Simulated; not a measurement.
Input for the program (plane-wave DFT, PAW):

```yaml
crystal:
  lattice:
    - [6.2014901226, 0.0, 0.0]
    - [0.0, 6.2014901226, 0.0]
    - [0.0, 0.0, 27.2820371171]
  atoms:
    - { symbol: Ta, position: [0.5, 0.5, 0.2932332349] }
    - { symbol: Ta, position: [0.5, 0.0, 0.2932332349] }
    - { symbol: Ta, position: [0.0, 0.5, 0.2932332349] }
    - { symbol: Ta, position: [0.0, 0.0, 0.2932332349] }
    - { symbol: "N", position: [0.25, 0.25, 0.2932332349] }
    - { symbol: "N", position: [0.25, 0.75, 0.2932332349] }
    - { symbol: "N", position: [0.75, 0.25, 0.2932332349] }
    - { symbol: "N", position: [0.75, 0.75, 0.2932332349] }
    - { symbol: Ta, position: [0.75, 0.75, 0.3735995892] }
    - { symbol: Ta, position: [0.75, 0.25, 0.3735995892] }
    - { symbol: Ta, position: [0.25, 0.75, 0.3735995892] }
    - { symbol: Ta, position: [0.25, 0.25, 0.3735995892] }
    - { symbol: "N", position: [0.5, 0.5, 0.3735995892] }
    - { symbol: "N", position: [0.5, 0.0, 0.3735995892] }
    - { symbol: "N", position: [0.0, 0.5, 0.3735995892] }
    - { symbol: "N", position: [0.0, 0.0, 0.3735995892] }
    - { symbol: Ta, position: [0.0, 0.0, 0.4579244694] }
    - { symbol: Ta, position: [0.0, 0.5, 0.4579244694] }
    - { symbol: Ta, position: [0.5, 0.0, 0.4579244694] }
    - { symbol: Ta, position: [0.5, 0.5, 0.4579244694] }
    - { symbol: "N", position: [0.75, 0.75, 0.4735295261] }
    - { symbol: "N", position: [0.75, 0.25, 0.4735295261] }
    - { symbol: "N", position: [0.25, 0.75, 0.4735295261] }
    - { symbol: "N", position: [0.25, 0.25, 0.4735295261] }
    - { symbol: "N", position: [0.0, 0.0, 0.5338854933] }
    - { symbol: "N", position: [0.0, 0.5, 0.5338854933] }
    - { symbol: "N", position: [0.5, 0.0, 0.5338854933] }
    - { symbol: "N", position: [0.5, 0.5, 0.5338854933] }
    - { symbol: H, position: [0.9051528554, 0.0947644301, 0.5554637374] }
    - { symbol: H, position: [0.9051528554, 0.5947644301, 0.5554637374] }
    - { symbol: H, position: [0.4051528554, 0.0947644301, 0.5554637374] }
    - { symbol: H, position: [0.4051528554, 0.5947644301, 0.5554637374] }
    - { symbol: H, position: [0.0948471446, 0.9052355699, 0.5554637374] }
    - { symbol: H, position: [0.0948471446, 0.4052355699, 0.5554637374] }
    - { symbol: H, position: [0.5948471446, 0.9052355699, 0.5554637374] }
    - { symbol: H, position: [0.5948471446, 0.4052355699, 0.5554637374] }
    - { symbol: H, position: [0.75, 0.75, 0.5112048144] }
    - { symbol: H, position: [0.75, 0.25, 0.5112048144] }
    - { symbol: H, position: [0.25, 0.75, 0.5112048144] }
    - { symbol: H, position: [0.25, 0.25, 0.5112048144] }
    - { symbol: Ru, position: [0.8239559154, 0.4482831291, 0.6601956527] }
    - { symbol: O, position: [0.6982823815, 0.6350785233, 0.6240070061] }
    - { symbol: O, position: [0.6371660091, 0.3225944327, 0.6963806339] }
    - { symbol: O, position: [1.0107664721, 0.5739621508, 0.6963806339] }
    - { symbol: O, position: [0.9496446118, 0.2614932229, 0.6240070061] }
basis:
  ecutwfc: 420
kpoints:
  mp_grid: { grid: [3, 3, 1] }
hamiltonian:
  xc: pbe
  dispersion: d3bj
scf:
  occupations: { method: gaussian, width: 0.1 }
output:
  forces: true
  eigenvalues: true
  write_density: true
  write_potential: true
  elf: true
  volumetric_format: npy
relax:
  adjacent_minimum: "off"
  f_tol: 0.04
  max_steps: 100
  constraints: [{ sites: [0, 1, 2, 3, 4, 5, 6, 7, 8, 9, 10, 11, 12, 13, 14, 15] }]
efield:
  axis: 3
  dipole_correction: true
  ramp_width: 0.04
```

Run as
```bash
dft run input.yaml --threads 8 --pin off --max-ram 20480MiB --backend cpu --events-out ev --progress --plain --runs-dir out
```

Theory: DFT PBE+D3(BJ), scalar-relativistic, plane waves, PAW.

Part of what the program printed, abridged (final results; tables in files aren't shown):

```
WARN: The output density's exchange-correlation potential varies sharply where the density is thin. Do not read a vacuum level from v_tot or v_xc, or from such a field of the output density. On a cell that repeats whose density bears no net charge and no dipole along the vacuum's axis use v_es (v_loc + v_h of the components); under efield.dipole_correction with no amplitude use v_es + v_field, which holds any external_charges[].barrier, or the levels of the report's work_function block, which leave it out; under a non-zero efield.amplitude the vacuum is tilted and has no level; on a cell that repeats and bears such a dipole with no correction it is tilted too, and efield.dipole_correction wi ...
SCF converged after 9 iterations
Free energy (F): -133691.528766 eV
Harris-Foulkes:  -133691.528766 eV  (|F-HF|=1.58e-7)
Internal energy: -133691.404096 eV  (E = F + TS)
E sigma→0 (E₀):  -133691.466431 eV
Entropy (-TS):   -0.124670 eV (-2.770 meV/atom)
Fermi energy:    2.897076 eV
Dipole field:    D = -0.078105 V/Å  (p = -0.452884 e·Å, saw-weighted, corrected)
Work function:   Φ+ = 5.8279 eV   Φ− = 3.6970 eV
Levels:          The Fermi level and band energies are counted from a zero that moves with the ramp; work functions are not
--- Per-component energies (eV) ---
  E_band       = -5229.745198
  E_kinetic    = 7870.437191
  E_local      = -341460.972766  (includes V_loc(G=0)·N_el)
  E_nonlocal   = 1451.606787
  E_hartree    = 166700.735797
  E_xc         = -4173.296250
  E_vxc        = -4421.628860  (∫ρ·V_xc dr)
  E_paw        = -106893.172115  (= ΣΔE_a)
  E_vpaw       = -2031.598524  (= ΣTr[D̂ρ^β])
  E_aug_tail   = -0.002645  (compensation charges beyond the density's cutoff)
  E_efield     = 0.017686  (sawtooth field / dipole correction)
  E_vefield    = -39.050855  (∫n·V_field dr)
  E_ewald      = 142823.017647
  E_disp       = -9.775429  (pairwise vdW)
  E_smearing   = -0.124670  (= −TS)
--- Forces (eV/Å), atoms counted from 1 ---
  atom   1  Ta     0.21228781    -0.00094757     2.06483800
  atom   2  Ta     0.16105934     0.01312666     2.15823590
  atom   3  Ta    -0.17407996     0.00941538     2.14915753
  atom   4  Ta    -0.20032808    -0.00003964     2.05743331
  atom   5  N      0.01806623    -0.00043095    -1.14981591
  atom   6  N     -0.02443895     0.00166824    -1.16391043
  atom   7  N      0.00038642    -0.01805427    -1.66592494
  atom   8  N      0.00605476     0.00491174    -1.67581456
  atom   9  Ta    -0.01438679     0.05615570     0.31479988
  atom  10  Ta     0.02420725    -0.05507476     0.22397664
  atom  11  Ta    -0.03695723     0.00652236    -0.55258808
  atom  12  Ta     0.02100630    -0.01468201    -0.53511239
  atom  13  N     -0.28709820     0.00993723    -0.41829551
  atom  14  N     -0.25299495    -0.01702475    -0.68810266
  atom  15  N      0.26800350    -0.01444543    -0.71909573
  atom  16  N      0.28255341     0.01153892    -0.38240256
  atom  17  Ta     0.02199016     0.01638518     0.00179676
  atom  18  Ta     0.02270504    -0.00936721    -0.00286431
  atom  19  Ta    -0.01718429    -0.00831025    -0.00258248
  atom  20  Ta    -0.01968495     0.01165765     0.00287409
  atom  21  N      0.00077384     0.00659795     0.00051150
  atom  22  N      0.00006676     0.00432631    -0.00277934
  atom  23  N     -0.01579782     0.00083862    -0.02011257
  atom  24  N      0.01453156     0.00048792     0.00021795
  atom  25  N     -0.03173047    -0.00695964     0.00997335
  atom  26  N      0.00788155    -0.01127689     0.00748177
  atom  27  N     -0.00694464    -0.00748054    -0.00415012
  atom  28  N      0.00676762    -0.00722356     0.00030815
  atom  29  H      0.01953855     0.00978740    -0.01442353
  atom  30  H      0.00496342     0.00288427     0.00226657
  atom  31  H      0.00471671     0.00221093     0.00151245
  atom  32  H     -0.00697434     0.00135297     0.00369195
  atom  33  H      0.00925460    -0.00249541     0.00225717
  atom  34  H     -0.00159686     0.00154731    -0.00227468
  atom  35  H      0.00139853     0.00609791     0.00288500
  atom  36  H     -0.00993315    -0.00070776    -0.00386284
  atom  37  H      0.00252353    -0.00194579    -0.00124585
  atom  38  H     -0.00386178    -0.00117361     0.00067909
  atom  39  H      0.00502331     0.00218178     0.00352469
  atom  40  H     -0.00429772     0.00253576    -0.00158338
  atom  41  Ru    -0.00180643    -0.01099501     0.00815773
  atom  42  O     -0.00397057     0.01201077    -0.00997453
  atom  43  O     -0.00177264    -0.00084090     0.00010062
  atom  44  O      0.00308931    -0.00119491     0.00249166
  atom  45  O     -0.00300878    -0.00350420    -0.00228889
--- Band table (eV; the first three rows and the last of 5) ---
  k-point 0: bands = ["-73.8543", "-66.5252", "-66.5119", "-66.4989", "-66.4865", "-66.4454", "-66.4371", "-65.9123", "-65.8917", "-65.7155", "-65.6977", "-65.6694", "-65.6505", "-43.9782", "-43.9076", "-43.8457", "-33.4343", "-33.3979", "-33.3888", "-33.3746", "-33.3047", "-33.2226", "-33.1977", "-33.0899", "-33.0543", "-33.0510", "-33.0472", "-32.9913", "-32.9786", "-32.9252", "-32.8293", "-32.8148", "-32.8090", "-32.7970", "-32.7500", "-32.6689", "-32.6277", "-32.5703", "-32.5651", "-32.5349", "-32.4665", "-32.4246", "-32.3961", "-32.2795", "-32.2376", "-32.2184", "-32.1999", "-32.1488", "-32.1282", "-32.0585", "-31.9507", "-31.9109", "-16.2474", "-15.9713", "-15.9351", "-15.8573", "-15.3 ...
  k-point 1: bands = ["-73.8543", "-66.5208", "-66.5133", "-66.4965", "-66.4905", "-66.4454", "-66.4384", "-65.9072", "-65.8968", "-65.7120", "-65.7007", "-65.6664", "-65.6541", "-43.9782", "-43.9076", "-43.8457", "-33.3591", "-33.3556", "-33.3362", "-33.3090", "-33.2811", "-33.2106", "-33.2057", "-33.1097", "-33.0879", "-33.0815", "-33.0056", "-32.9993", "-32.9668", "-32.9422", "-32.9240", "-32.8941", "-32.8084", "-32.7696", "-32.7411", "-32.6522", "-32.5984", "-32.5510", "-32.5337", "-32.5254", "-32.5202", "-32.4301", "-32.3536", "-32.3189", "-32.2439", "-32.2278", "-32.2154", "-32.1692", "-32.1571", "-32.1401", "-31.9408", "-31.9208", "-16.2349", "-15.9922", "-15.9233", "-15.8572", "-15.0 ...
  k-point 2: bands = ["-73.8543", "-66.5227", "-66.5128", "-66.4988", "-66.4864", "-66.4455", "-66.4385", "-65.9124", "-65.8918", "-65.7140", "-65.6965", "-65.6706", "-65.6521", "-43.9782", "-43.9076", "-43.8457", "-33.4157", "-33.3687", "-33.3366", "-33.3136", "-33.3070", "-33.1736", "-33.1393", "-33.0734", "-33.0615", "-33.0411", "-33.0263", "-33.0201", "-32.9818", "-32.9146", "-32.9035", "-32.8726", "-32.8272", "-32.7954", "-32.7866", "-32.6391", "-32.6227", "-32.6211", "-32.5905", "-32.5281", "-32.4591", "-32.4360", "-32.3973", "-32.2774", "-32.2386", "-32.2196", "-32.1968", "-32.1385", "-32.1220", "-32.0648", "-32.0114", "-31.9656", "-16.2382", "-15.9705", "-15.9249", "-15.8727", "-15.0 ...
  k-point 4: bands = ["-73.8543", "-66.5188", "-66.5130", "-66.4968", "-66.4907", "-66.4460", "-66.4394", "-65.9073", "-65.8970", "-65.7105", "-65.6993", "-65.6678", "-65.6556", "-43.9782", "-43.9076", "-43.8457", "-33.3311", "-33.3126", "-33.2892", "-33.2763", "-33.2465", "-33.1576", "-33.1275", "-33.1232", "-33.0867", "-33.0570", "-33.0153", "-33.0110", "-32.9718", "-32.9636", "-32.9344", "-32.9018", "-32.8801", "-32.8720", "-32.7308", "-32.6192", "-32.6098", "-32.5937", "-32.5660", "-32.5291", "-32.5033", "-32.4235", "-32.3620", "-32.3131", "-32.2363", "-32.2301", "-32.2157", "-32.1674", "-32.1612", "-32.1324", "-31.9997", "-31.9769", "-16.2260", "-15.9913", "-15.9148", "-15.8725", "-14.8 ...
--- Relaxed structure (19 steps of the walk, 18 accepted, 0 SCFs on fresh bases) ---
  F+E_penalty+E_count = -133691.52876592 eV   max|allowed force component| = 3.173e-2 eV/Å
  atoms:
    - { symbol: Ta, position: [0.5, 0.5, 0.2932332349] }
    - { symbol: Ta, position: [0.5, 0.0, 0.2932332349] }
    - { symbol: Ta, position: [0.0, 0.5, 0.2932332349] }
    - { symbol: Ta, position: [0.0, 0.0, 0.2932332349] }
    - { symbol: N, position: [0.25, 0.25, 0.2932332349] }
    - { symbol: N, position: [0.25, 0.75000000, 0.2932332349] }
    - { symbol: N, position: [0.75000000, 0.25, 0.2932332349] }
    - { symbol: N, position: [0.75000000, 0.75000000, 0.2932332349] }
    - { symbol: Ta, position: [0.75000000, 0.75000000, 0.37359958] }
    - { symbol: Ta, position: [0.75000000, 0.25, 0.37359958] }
    - { symbol: Ta, position: [0.25, 0.75000000, 0.37359958] }
    - { symbol: Ta, position: [0.25, 0.25, 0.37359958] }
    - { symbol: N, position: [0.5, 0.5, 0.37359958] }
    - { symbol: N, position: [0.5, 0.0, 0.37359958] }
    - { symbol: N, position: [0.0, 0.5, 0.37359958] }
    - { symbol: N, position: [0.0, 0.0, 0.37359958] }
    - { symbol: Ta, position: [-0.02657172, -0.00197766, 0.45716294] }
    - { symbol: Ta, position: [-0.02868304, 0.50170844, 0.45629199] }
    - { symbol: Ta, position: [0.52870605, 0.00129019, 0.45668164] }
    - { symbol: Ta, position: [0.52645813, 0.49831435, 0.45661145] }
    - { symbol: N, position: [0.74755820, 0.74945556, 0.48205647] }
    - { symbol: N, position: [0.75204133, 0.25060310, 0.48187496] }
    - { symbol: N, position: [0.24916613, 0.75062370, 0.45564234] }
    - { symbol: N, position: [0.25046425, 0.24967224, 0.45576521] }
    - { symbol: N, position: [0.02757718, -0.00179093, 0.53040098] }
    - { symbol: N, position: [0.02408658, 0.50219169, 0.53056571] }
    - { symbol: N, position: [0.47797782, 0.00409953, 0.53130367] }
    - { symbol: N, position: [0.47005319, 0.49823846, 0.52953619] }
    - { symbol: H, position: [0.91496631, 0.00572669, 0.55781582] }
    - { symbol: H, position: [1.01177418, 0.64200090, 0.55039208] }
    - { symbol: H, position: [0.48715072, 0.14646990, 0.55033570] }
    - { symbol: H, position: [0.31654691, 0.49802918, 0.54398385] }
    - { symbol: H, position: [0.18257506, 0.99643376, 0.54414186] }
    - { symbol: H, position: [-0.00318762, 0.37216568, 0.55283882] }
    - { symbol: H, position: [0.51145624, 0.87943145, 0.55462008] }
    - { symbol: H, position: [0.58553710, 0.52273337, 0.55570356] }
    - { symbol: H, position: [0.74982871, 0.74917744, 0.51968601] }
    - { symbol: H, position: [0.75026466, 0.25134738, 0.51951719] }
    - { symbol: H, position: [0.25911164, 0.74724675, 0.49370480] }
    - { symbol: H, position: [0.24295972, 0.25040189, 0.49383282] }
    - { symbol: Ru, position: [0.76388714, 0.49615662, 0.65048355] }
    - { symbol: O, position: [0.74197342, 0.71330957, 0.61074380] }
    - { symbol: O, position: [0.53734076, 0.47771360, 0.68549411] }
    - { symbol: O, position: [0.98926670, 0.52325027, 0.68555953] }
    - { symbol: O, position: [0.78627291, 0.27064181, 0.61350031] }
```

The relaxation met its thresholds.

It took 5.7 min on 8 threads of Intel(R) Xeon(R) 6975P-C (Granite Rapids), with other jobs on the host, peak memory 4.4 GiB.

Spin-orbit coupling is left out, which matters for the bands of heavy elements. Spin polarisation was left out, and a magnetic state may lie lower.